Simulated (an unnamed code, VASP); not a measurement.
# Two plane-wave programs on InP

```
CELL_PARAMETERS angstrom
4.16811 0.00000 0.00000
-2.08406 3.60969 0.00000
0.00000 0.00000 6.83999
ATOMIC_POSITIONS crystal
In 0.66667 0.33333 0.50020
In 0.33333 0.66667 0.00020
P 0.66667 0.33333 0.87480
P 0.33333 0.66667 0.37480
```

Measurements of this composition are mostly on another form, of space group No. 216.

Alike in both runs: task single point; functional HSE06; k mesh 3 × 3 × 2; no spin polarisation.

```csv
,VASP,unnamed code
version,VASP 6.6.1,unnamed code
potentials or method,"VASP PAW PBE potentials, release 64 (In_d, P)","plane waves, PAW"
plane-wave cutoff (eV),520,420
occupations,"gaussian, width 0.01 eV",fixed
valence electrons in the cell,36,36
```

|  | VASP | unnamed code | unnamed code less VASP |
| --- | --- | --- | --- |
| gap on the k mesh at the Fermi level (eV) | 1.50 | 1.50 | -0.001 |

Caveats: the k mesh is coarse (spacing up to 0.58 Å⁻¹), so the values aren't converged, least of all with exact exchange; spin-orbit coupling is left out, which moves the levels of the heavy elements.
